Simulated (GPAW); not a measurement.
# Ti (P6/mmm) in GPAW: settings compared

One crystal, Ti, is run at these levels: PBE, PBEsol+D4; tasks: single point, relaxation of cell and atoms.

Program: GPAW 26.7.0. These are calculated values, not measurements. Logs are shortened: lines on timing, memory, paths and dates and some standing lists are left out, and cuts for length are marked. The log counts tension as positive stress, the text compression.

**1. The crystal as given**

Symmetry: P6/mmm, No. 191, hexagonal system. Conventional cell: a = 4.567 Å, b = 4.567 Å, c = 2.826 Å, α = 90.00°, β = 90.00°, γ = 120.00°. Ti (site symmetry -6m2) is surrounded by 11 Ti at 2.64 to 2.99 Å. Around Ti (site symmetry 6/mmm) lie 14 Ti at 2.83 to 2.99 Å.

This isn't the form of Ti at room conditions, which is hcp.

**2. Single point, PBE**

Contents of run.py:

```python
from ase.dft.bandgap import bandgap
from ase.io import read, write
from ase.units import GPa
from gpaw import GPAW, PW

atoms = read('Ti.cif')

calc = GPAW(mode=PW(700),
            xc='PBE',
            kpts={'size': (5, 5, 7), 'gamma': True},
            occupations={'name': 'fermi-dirac', 'width': 0.05},
            nbands=34,
            convergence={'density': 1e-05, 'energy': 1e-05},
            maxiter=75,
            txt='gpaw.txt')
atoms.calc = calc
energy = atoms.get_potential_energy()
forces = atoms.get_forces()
stress = atoms.get_stress()
calc.write('gs.gpw')
write('result.traj', atoms)
print(f'Energy: {energy:.6f} eV')
print('Forces (eV/A):')
print(forces.round(4))
print('Stress (GPa):', (stress / GPa).round(3))
print('Fermi level:', round(calc.get_fermi_level(), 4), 'eV')
print(f'Gap: {bandgap(calc)[0]:.4f} eV, direct: {bandgap(calc, direct=True)[0]:.4f} eV')
```

Contents of Ti.cif:

```cif
data_Ti
_cell_length_a 4.56737483
_cell_length_b 4.56737483
_cell_length_c 2.82624427
_cell_angle_alpha 90.00000000
_cell_angle_beta 90.00000000
_cell_angle_gamma 120.00000000
_space_group_name_H-M_alt 'P6/mmm'
_space_group_name_Hall '-P 6 2'
_space_group_IT_number 191
loop_
_space_group_symop_operation_xyz
'x,y,z'
'-x,-y,-z'
'x-y,x,z'
'-x+y,-x,-z'
'-y,x-y,z'
'y,-x+y,-z'
'-x,-y,z'
'x,y,-z'
'-x+y,-x,z'
'x-y,x,-z'
'y,-x+y,z'
'-y,x-y,-z'
'-y,-x,-z'
'y,x,z'
'-x,-x+y,-z'
'x,x-y,z'
'-x+y,y,-z'
'x-y,-y,z'
'y,x,-z'
'-y,-x,z'
'x,x-y,-z'
'-x,-x+y,z'
'x-y,-y,-z'
'-x+y,y,z'
loop_
_atom_site_label
_atom_site_type_symbol
_atom_site_symmetry_multiplicity
_atom_site_Wyckoff_symbol
_atom_site_fract_x
_atom_site_fract_y
_atom_site_fract_z
_atom_site_occupancy
Ti1 Ti 2 d 0.6666666667 0.3333333333 0.5000000000 1
Ti2 Ti 1 a 0.0000000000 0.0000000000 0.0000000000 1
```

Potentials or basis: GPAW PAW data sets (gpaw-data 1.2.1), pw.

The run is started by

```sh
> OMP_NUM_THREADS=1 python run.py
```

gpaw.txt:

```text
__  _  _
 | _ |_)|_||  |
 |__||  | ||/\| - 26.7.0

Input parameters:
  mode=PW(ecut=700.0),
  convergence={'density': 1e-05, 'energy': 1e-05},
  kpts=MonkhorstPack(size=(5, 5, 7), gamma=True),
  maxiter=75,
  nbands=34,
  occupations=Occupations(name='fermi-dirac', width=0.05),
  xc=XC(name='PBE')

Diagonalizing LCAO Hamiltonian
Converting LCAO to pw mode

         Ti
             Ti

       Ti

Atoms  # Å, Bohr magnetons
|   | symbol |         x |        y |        z |    initial magnetic moments |
|---|--------|-----------|----------|----------|-----------------------------|
| 0 |     Ti |  2.283687 | 1.318488 | 1.413122 | ( 0.0000,  0.0000,  0.0000) |
| 1 |     Ti | -0.000000 | 2.636975 | 1.413122 | ( 0.0000,  0.0000,  0.0000) |
| 2 |     Ti |  0.000000 | 0.000000 | 0.000000 | ( 0.0000,  0.0000,  0.0000) |

Unit cell  # Å
| periodic |         x |        y |        z |  lengths |     angles |
|----------|-----------|----------|----------|----------|------------|
|      yes |  4.567375 | 0.000000 | 0.000000 | 4.567375 |  90.000000 |
|      yes | -2.283687 | 3.955463 | 0.000000 | 4.567375 |  90.000000 |
|      yes |  0.000000 | 0.000000 | 2.826244 | 2.826244 | 120.000000 |

Number of symmetries: 24
Symmetry operations  # r_c * U_cc + t_c -> r_c
|    | kind |            matrix            |
|----|------|------------------------------|
|  0 |  σ   |  1, 1, 0,  0,-1, 0,  0, 0, 1 |
|  1 |  C2  |  1, 1, 0,  0,-1, 0,  0, 0,-1 |
|  2 |  C6  |  1, 1, 0, -1, 0, 0,  0, 0, 1 |
|  3 |  S6  |  1, 1, 0, -1, 0, 0,  0, 0,-1 |
|  4 |  E   |  1, 0, 0,  0, 1, 0,  0, 0, 1 |
|  5 |  σ   |  1, 0, 0,  0, 1, 0,  0, 0,-1 |
|  6 |  σ   |  1, 0, 0, -1,-1, 0,  0, 0, 1 |
|  7 |  C2  |  1, 0, 0, -1,-1, 0,  0, 0,-1 |
|  8 |  σ   |  0, 1, 0,  1, 0, 0,  0, 0, 1 |
|  9 |  C2  |  0, 1, 0,  1, 0, 0,  0, 0,-1 |
| 10 |  C3  |  0, 1, 0, -1,-1, 0,  0, 0, 1 |
| 11 |  S3  |  0, 1, 0, -1,-1, 0,  0, 0,-1 |
| 12 |  C6  |  0,-1, 0,  1, 1, 0,  0, 0, 1 |
| 13 |  S6  |  0,-1, 0,  1, 1, 0,  0, 0,-1 |
| 14 |  σ   |  0,-1, 0, -1, 0, 0,  0, 0, 1 |
| 15 |  C2  |  0,-1, 0, -1, 0, 0,  0, 0,-1 |
| 16 |  σ   | -1, 0, 0,  1, 1, 0,  0, 0, 1 |
| 17 |  C2  | -1, 0, 0,  1, 1, 0,  0, 0,-1 |
| 18 |  C2  | -1, 0, 0,  0,-1, 0,  0, 0, 1 |
| 19 |  i   | -1, 0, 0,  0,-1, 0,  0, 0,-1 |
| 20 |  C3  | -1,-1, 0,  1, 0, 0,  0, 0, 1 |
| 21 |  S3  | -1,-1, 0,  1, 0, 0,  0, 0,-1 |
| 22 |  σ   | -1,-1, 0,  0, 1, 0,  0, 0, 1 |
| 23 |  C2  | -1,-1, 0,  0, 1, 0,  0, 0,-1 |

BZ-sampling:
  Number of BZ points: 175
  Number of IBZ points: 20

  Monkhorst-Pack size: [5, 5, 7]
  Monkhorst-Pack shift: [0, 0, 0]

K-points  # in reciprocal-cell coordinates
|     |                                coordinates |     weight |
|-----|--------------------------------------------|------------|
|   0 | (  0.00000000,   0.00000000,   0.00000000) | 0.00571429 |
|   1 | (  0.00000000,   0.00000000,   0.14285714) | 0.01142857 |
|   2 | (  0.00000000,   0.00000000,   0.28571429) | 0.01142857 |
|   3 | (  0.00000000,   0.00000000,   0.42857143) | 0.01142857 |
|   4 | (  0.20000000,   0.00000000,   0.00000000) | 0.03428571 |
|   5 | (  0.20000000,   0.00000000,   0.14285714) | 0.06857143 |
|   6 | (  0.20000000,   0.00000000,   0.28571429) | 0.06857143 |
|   7 | (  0.20000000,   0.00000000,   0.42857143) | 0.06857143 |
|   8 | (  0.40000000,  -0.20000000,   0.00000000) | 0.03428571 |
|   9 | (  0.40000000,  -0.20000000,   0.14285714) | 0.06857143 |
| ... |                                            |            |
|  19 | (  0.40000000,   0.40000000,   0.42857143) | 0.06857143 |

Plane wave coefficients: 2160
Cutoff: 700.0 eV

Spin-components: 1 (collinear spins)
Bands:           34
Projectors:      18
Spin-degeneracy: 2
Datatype:        complex128

Parallelization:
  kpt:    1
  domain: 1
  band:   1

Density:
  Valence electrons: 36.0
  Components: 1
  Grid points: [28 28 18]
  Charge: 0.0  # |e|

Potential:
  Grid points: [28 28 18]

species:
  Ti:
    name:    Titanium
    Z:       22.0
    valence: 12
    core:    10
    charge:  0.0  # [|e|]
    compensation charges:
      type: gauss
      rc: 0.38  # [Å]
      lmax: 2
    cutoffs:
      filter: 2.23  # [Å]
      core: 1.02  # [Å]
    projectors
    | kind |    occ | energy [eV] | rcut [Å] |
    |------|--------|-------------|----------|
    |   3s |  2.000 |     -62.623 |    1.270 |
    |   4s |  2.000 |      -4.466 |    1.270 |
    |   3p |  6.000 |     -38.862 |    1.058 |
    |   4p |  0.000 |      -1.466 |    1.058 |
    |   3d |  2.000 |      -4.258 |    1.058 |
    |    d |        |      22.953 |    1.058 |

    Using partial waves for Ti as LCAO basis

Reference energy: -69672.042845  # eV

eigensolver:
  PPCG
  Converge bands: occupied
  niter=2

density mixing:
  MSR1-Mixer
  Pratt-step length: 0.05
  Maximum mixing coefficient: 0.75
  Old densities: 10
  SVD Regularization: 0.005
  Good broyden scale: 1.0
  Trust region scale: 1.0
  Backstep threshold: 4.0
  History deletion threshold: 6.0
  Fourier metric: weight=20.0, sigma=0.015

occupation numbers:
  Fermi-Dirac:
    width: 0.0500  # eV

poisson solver:
  ecut: 5600.0  # eV

xc functional:
  name: PBE with 2 nearest neighbor stencil

convergence criteria:
- Maximum integral of absolute [dens]ity change: 1e-05 electrons / valence electron
- Maximum [total energy] change in last 3 cyles: 1e-05 eV / valence electron
- Maximum integral of absolute [eigenst]ate change: 4e-08 eV^2 / valence electron
maximum number of iterations: 75

SCF iterations
|iter     | |      energy | eigst |  dens |
|---------|-|-------------|-------|-------|
|iter:   1| |  -20.850529 | -0.00 |       |
|iter:   2| |  -20.676406 | -2.36 | -1.23 |
|iter:   3| |  -20.881991 | -0.89 | -1.26 |
|iter:   4| |  -20.249357 | -1.57 | -1.17 |
|iter:   5| |  -20.077763 | -2.53 | -1.38 |
|iter:   6| |  -20.095378 | -2.60 | -1.88 |
|iter:   7| |  -20.077782 | -3.09 | -1.97 |
|iter:   8| |  -20.077293 | -4.14 | -2.60 |
|iter:   9| |  -20.077330 | -5.77 | -3.46 |
|iter:  10| |  -20.077349c| -6.58 | -3.89 |
|iter:  11| |  -20.077349c| -7.76c| -4.57 |
|iter:  12| |  -20.077349c| -7.98c| -5.16c|

Converged in 12 steps
Energy contributions relative to reference atoms: (reference = -69672.042845)

Energy contributions:
  Kinetic:          17.962477
  Coulomb:         -17.014745
  Zero:              0.085238
  External:          0.000000
  Xc:              -21.095908
  Entropy:          -0.028824
  Spinorbit:         0.000000
  ----------------------------
  Free energy:     -20.091761
  Extrapolated:    -20.077349

dipole moment: (-7.280568, -12.610315, -9.010281)  # |e|*Ang

Fermi level: 8.609
Eigenvalues  # (at kpt = [0.000, 0.000, 0.000])
| band index |      eig [eV] | occ [0-2] |
|------------|---------------|-----------|
|          0 |       -48.204 |     2.000 |
|        ... |               |           |
|         10 |       -23.837 |     2.000 |
|         11 |       -23.837 |     2.000 |
|         12 |         2.549 |     2.000 |
|         13 |         6.688 |     2.000 |
|         14 |         7.925 |     2.000 |
|         15 |         7.925 |     2.000 |
|         16 |         8.019 |     2.000 |
|         17 |         8.019 |     2.000 |
|         18 |         8.626 |     0.832 |
|         19 |         9.334 |     0.000 |
|         20 |         9.939 |     0.000 |
|         21 |         9.939 |     0.000 |
|         22 |        10.463 |     0.000 |
|         23 |        10.463 |     0.000 |
|         24 |        10.562 |     0.000 |
|         25 |        10.562 |     0.000 |
|        ... |               |           |
|         33 |        18.150 |     0.000 |

No gap
No difference between direct/indirect transitions

Forces  # eV/Ang
|        x |        y |       z |
|----------|----------|---------|
|  0.00000 |  0.00000 | 0.00000 |  # Ti   0
|  0.00000 | -0.00000 | 0.00000 |  # Ti   1
| -0.00000 |  0.00000 | 0.00000 |  # Ti   2

Stress tensor  # eV/Ang^3
|         x |         y |         z |
|-----------|-----------|-----------|
| -0.002770 |  0.000000 |  0.000000 |
|  0.000000 | -0.002770 |  0.000000 |
|  0.000000 |  0.000000 | -0.004395 |

# Writing to gs.gpw (mode='')
```

stdout:

```text
Energy: -20.077349 eV
Forces (eV/A):
[[ 0.  0.  0.]
 [ 0. -0.  0.]
 [-0.  0.  0.]]
Stress (GPa): [-0.444 -0.444 -0.704  0.     0.     0.   ]
Fermi level: 8.6091 eV
Gap: 0.0000 eV, direct: 0.0000 eV
```

Run time: 40 s. Hardware: 1 thread of Arm Neoverse V1, shared host; peak memory 0.19 GiB.

Results:

```
Free energy            : -20.0918 eV
Pressure               : 0.5 GPa
Band gap on the k mesh : none (metal or under the smearing width)
```

Stress tensor (GPa, compression positive):
```
0.44 0.00 0.00
0.00 0.44 0.00
0.00 0.00 0.70
```

**3. Relaxation of cell and atoms, PBEsol+D4**

Contents of run.py:

```python
from ase.calculators.mixing import SumCalculator
from ase.filters import FrechetCellFilter
from ase.io import read, write
from ase.optimize import BFGS
from dftd4.ase import DFTD4
from gpaw import GPAW, PW, setup_paths

setup_paths.insert(0, '.')

atoms = read('Ti.cif')

calc = GPAW(mode=PW(600),
            xc='PBEsol',
            kpts={'size': (5, 5, 7), 'gamma': True},
            occupations={'name': 'fermi-dirac', 'width': 0.05},
            nbands=34,
            convergence={'density': 1e-05, 'energy': 1e-05},
            maxiter=150,
            txt='gpaw.txt')
atoms.calc = SumCalculator([calc, DFTD4(method='pbesol')])
opt = BFGS(FrechetCellFilter(atoms), trajectory='relax.traj', logfile='-')
done = opt.run(fmax=0.05, steps=40)
calc.write('gs.gpw')
write('result.traj', atoms)
print('Converged:', done)
print('Cell:', atoms.cell.cellpar().round(4))
print('Volume:', round(atoms.get_volume(), 4))
print(atoms.get_scaled_positions().round(5))
```

Contents of Ti.cif:

```cif
data_Ti
_cell_length_a 4.56737483
_cell_length_b 4.56737483
_cell_length_c 2.82624427
_cell_angle_alpha 90.00000000
_cell_angle_beta 90.00000000
_cell_angle_gamma 120.00000000
_space_group_name_H-M_alt 'P1'
_space_group_name_Hall 'P 1'
_space_group_IT_number 1
loop_
_space_group_symop_operation_xyz
'x,y,z'
loop_
_atom_site_label
_atom_site_type_symbol
_atom_site_symmetry_multiplicity
_atom_site_Wyckoff_symbol
_atom_site_fract_x
_atom_site_fract_y
_atom_site_fract_z
_atom_site_occupancy
Ti1 Ti 1 a 0.6666666667 0.3333333333 0.5000000000 1
Ti2 Ti 1 a 0.3333333333 0.6666666667 0.5000000000 1
Ti3 Ti 1 a 0.0000000000 0.0000000000 0.0000000000 1
```

Potentials or basis: PAW data sets generated in the run's folder for this functional, pw.

The run is started by

```sh
> gpaw-setup -f PBEsol Ti
> OMP_NUM_THREADS=1 python run.py
```

gpaw.txt:

```text
__  _  _
 | _ |_)|_||  |
 |__||  | ||/\| - 26.7.0

Input parameters:
  mode=PW(ecut=600.0),
  convergence={'density': 1e-05, 'energy': 1e-05},
  kpts=MonkhorstPack(size=(5, 5, 7), gamma=True),
  maxiter=150,
  nbands=34,
  occupations=Occupations(name='fermi-dirac', width=0.05),
  xc=XC(name='PBEsol')

Diagonalizing LCAO Hamiltonian
Converting LCAO to pw mode

         Ti
             Ti

       Ti

Atoms  # Å, Bohr magnetons
|   | symbol |         x |        y |        z |    initial magnetic moments |
|---|--------|-----------|----------|----------|-----------------------------|
| 0 |     Ti |  2.283687 | 1.318488 | 1.413122 | ( 0.0000,  0.0000,  0.0000) |
| 1 |     Ti | -0.000000 | 2.636975 | 1.413122 | ( 0.0000,  0.0000,  0.0000) |
| 2 |     Ti |  0.000000 | 0.000000 | 0.000000 | ( 0.0000,  0.0000,  0.0000) |

Unit cell  # Å
| periodic |         x |        y |        z |  lengths |     angles |
|----------|-----------|----------|----------|----------|------------|
|      yes |  4.567375 | 0.000000 | 0.000000 | 4.567375 |  90.000000 |
|      yes | -2.283687 | 3.955463 | 0.000000 | 4.567375 |  90.000000 |
|      yes |  0.000000 | 0.000000 | 2.826244 | 2.826244 | 120.000000 |

Number of symmetries: 24
Symmetry operations  # r_c * U_cc + t_c -> r_c
|    | kind |            matrix            |
|----|------|------------------------------|
|  0 |  σ   |  1, 1, 0,  0,-1, 0,  0, 0, 1 |
|  1 |  C2  |  1, 1, 0,  0,-1, 0,  0, 0,-1 |
|  2 |  C6  |  1, 1, 0, -1, 0, 0,  0, 0, 1 |
|  3 |  S6  |  1, 1, 0, -1, 0, 0,  0, 0,-1 |
|  4 |  E   |  1, 0, 0,  0, 1, 0,  0, 0, 1 |
|  5 |  σ   |  1, 0, 0,  0, 1, 0,  0, 0,-1 |
|  6 |  σ   |  1, 0, 0, -1,-1, 0,  0, 0, 1 |
|  7 |  C2  |  1, 0, 0, -1,-1, 0,  0, 0,-1 |
|  8 |  σ   |  0, 1, 0,  1, 0, 0,  0, 0, 1 |
[... 181 lines left out ...]
No gap
No difference between direct/indirect transitions

Stress tensor  # eV/Ang^3
|         x |         y |        z |
|-----------|-----------|----------|
|  0.026530 | -0.000000 | 0.000000 |
| -0.000000 |  0.026530 | 0.000000 |
|  0.000000 |  0.000000 | 0.023237 |

Forces  # eV/Ang
|        x |        y |       z |
|----------|----------|---------|
|  0.00000 | -0.00000 | 0.00000 |  # Ti   0
| -0.00000 | -0.00000 | 0.00000 |  # Ti   1
| -0.00000 |  0.00000 | 0.00000 |  # Ti   2
[... 6 lines left out ...]
       Ti

Atoms  # Å, Bohr magnetons
|   | symbol |         x |        y |         z |    initial magnetic moments |
|---|--------|-----------|----------|-----------|-----------------------------|
| 0 |     Ti |  2.277534 | 1.314935 |  1.409689 | ( 0.0000,  0.0000,  0.0000) |
| 1 |     Ti | -0.000000 | 2.629870 |  1.409689 | ( 0.0000,  0.0000,  0.0000) |
| 2 |     Ti | -0.000000 | 0.000000 | -0.000000 | ( 0.0000,  0.0000,  0.0000) |

Unit cell  # Å
| periodic |         x |         y |         z |  lengths |     angles |
|----------|-----------|-----------|-----------|----------|------------|
|      yes |  4.555068 | -0.000000 |  0.000000 | 4.555068 |  90.000000 |
|      yes | -2.277534 |  3.944805 | -0.000000 | 4.555068 |  90.000000 |
|      yes |  0.000000 |  0.000000 |  2.819377 | 2.819377 | 120.000000 |
[... 192 lines left out ...]
No gap
No difference between direct/indirect transitions

Stress tensor  # eV/Ang^3
|        x |        y |        z |
|----------|----------|----------|
| 0.021354 | 0.000000 | 0.000000 |
| 0.000000 | 0.021354 | 0.000000 |
| 0.000000 | 0.000000 | 0.017843 |

Forces  # eV/Ang
|        x |        y |       z |
|----------|----------|---------|
| -0.00000 | -0.00000 | 0.00000 |  # Ti   0
|  0.00000 |  0.00000 | 0.00000 |  # Ti   1
|  0.00000 |  0.00000 | 0.00000 |  # Ti   2
[... 6 lines left out ...]
       Ti

Atoms  # Å, Bohr magnetons
|   | symbol |         x |         y |         z |    initial magnetic moments |
|---|--------|-----------|-----------|-----------|-----------------------------|
| 0 |     Ti |  2.246581 |  1.297064 |  1.392888 | ( 0.0000,  0.0000,  0.0000) |
| 1 |     Ti | -0.000000 |  2.594129 |  1.392888 | ( 0.0000,  0.0000,  0.0000) |
| 2 |     Ti |  0.000000 | -0.000000 | -0.000000 | ( 0.0000,  0.0000,  0.0000) |

Unit cell  # Å
| periodic |         x |         y |         z |  lengths |     angles |
|----------|-----------|-----------|-----------|----------|------------|
|      yes |  4.493162 | -0.000000 | -0.000000 | 4.493162 |  90.000000 |
|      yes | -2.246581 |  3.891193 | -0.000000 | 4.493162 |  90.000000 |
|      yes | -0.000000 |  0.000000 |  2.785776 | 2.785776 | 120.000000 |
[... 194 lines left out ...]
No gap
No difference between direct/indirect transitions

Stress tensor  # eV/Ang^3
|         x |         y |         z |
|-----------|-----------|-----------|
| -0.007013 | -0.000000 |  0.000000 |
| -0.000000 | -0.007013 |  0.000000 |
|  0.000000 |  0.000000 | -0.011364 |

Forces  # eV/Ang
|       x |        y |       z |
|---------|----------|---------|
| 0.00000 | -0.00000 | 0.00000 |  # Ti   0
| 0.00000 |  0.00000 | 0.00000 |  # Ti   1
| 0.00000 |  0.00000 | 0.00000 |  # Ti   2

Interpolating wave functions to new cell

         Ti
             Ti

       Ti

Atoms  # Å, Bohr magnetons
|   | symbol |         x |         y |         z |    initial magnetic moments |
|---|--------|-----------|-----------|-----------|-----------------------------|
| 0 |     Ti |  2.247328 |  1.297495 |  1.393740 | ( 0.0000,  0.0000,  0.0000) |
| 1 |     Ti | -0.000000 |  2.594991 |  1.393740 | ( 0.0000,  0.0000,  0.0000) |
| 2 |     Ti |  0.000000 | -0.000000 | -0.000000 | ( 0.0000,  0.0000,  0.0000) |

Unit cell  # Å
| periodic |         x |         y |         z |  lengths |     angles |
|----------|-----------|-----------|-----------|----------|------------|
|      yes |  4.494656 | -0.000000 | -0.000000 | 4.494656 |  90.000000 |
|      yes | -2.247328 |  3.892486 |  0.000000 | 4.494656 |  90.000000 |
|      yes | -0.000000 |  0.000000 |  2.787481 | 2.787481 | 120.000000 |
[... 191 lines left out ...]
No gap
No difference between direct/indirect transitions

Stress tensor  # eV/Ang^3
|         x |         y |         z |
|-----------|-----------|-----------|
| -0.006148 | -0.000000 |  0.000000 |
| -0.000000 | -0.006148 |  0.000000 |
|  0.000000 |  0.000000 | -0.010072 |

Forces  # eV/Ang
|        x |        y |       z |
|----------|----------|---------|
|  0.00000 | -0.00000 | 0.00000 |  # Ti   0
| -0.00000 |  0.00000 | 0.00000 |  # Ti   1
|  0.00000 |  0.00000 | 0.00000 |  # Ti   2

# Writing to gs.gpw (mode='')
```

stdout:

```text
Step          Energy          fmax
BFGS:    0      -21.888832        0.566604
BFGS:    1      -21.898459        0.476465
BFGS:    2      -21.913881        0.064341
BFGS:    3      -21.914277        0.043692
Converged: True
Cell: [  4.4947   4.4947   2.7875  90.      90.     120.    ]
Volume: 48.768
[[0.66667 0.33333 0.5    ]
 [0.33333 0.66667 0.5    ]
 [0.      0.      0.     ]]
```

It took 97 s on 1 thread of Arm Neoverse V1, shared host; peak memory 0.22 GiB.

Results:

```
Free energy                            : -21.9281 eV
Relaxed volume                         : 16.26 Å³/atom
Relaxed cell                           : a = 4.495 Å, b = 4.495 Å, c = 2.787 Å, α = 90.00°, β = 90.00°, γ = 120.00°
Space group after relaxing (to 0.05 Å) : P6/mmm (No. 191)
Energy gained by relaxing              : 8.5 meV/atom
Ionic steps                            : 4
Pressure after relaxing                : 0.0 GPa
Band gap on the k mesh                 : none (metal or under the smearing width)
Dispersion energy per atom             : -0.125 eV
```

Stress tensor (GPa, compression positive):
```
-0.20  0.00  0.00
 0.00 -0.20  0.00
 0.00  0.00  0.43
```

The path:
```csv
step,energy change (eV),largest force (eV/Å),pressure (GPa),volume (Å³)
1,0.0000,0.0000,-5.16,51.06
2,-0.0096,0.0000,-4.33,50.66
3,-0.0250,0.0000,0.17,48.71
4,-0.0254,0.0000,0.01,48.77
```

Final structure:
```
CELL_PARAMETERS angstrom
4.49466 0.00000 0.00000
-2.24733 3.89249 0.00000
0.00000 0.00000 2.78748
ATOMIC_POSITIONS crystal
Ti 0.66667 0.33333 0.50000
Ti 0.33333 0.66667 0.50000
Ti 0.00000 0.00000 0.00000
```

Levels at points of the mesh, in eV from the Fermi level:
```tsv
k point	band 14	band 15	band 16	band 17	band 18	band 19	band 20	band 21	band 22	band 23
(0.00, 0.00, 0.00)	-2.07	-0.70	-0.70	-0.60	-0.60	0.03	0.75	1.38	1.38	1.93
```

Caveat: the real-space grid changes only in steps as the cell moves; pairwise dispersion overbinds metals, which lowers pressure and volume.
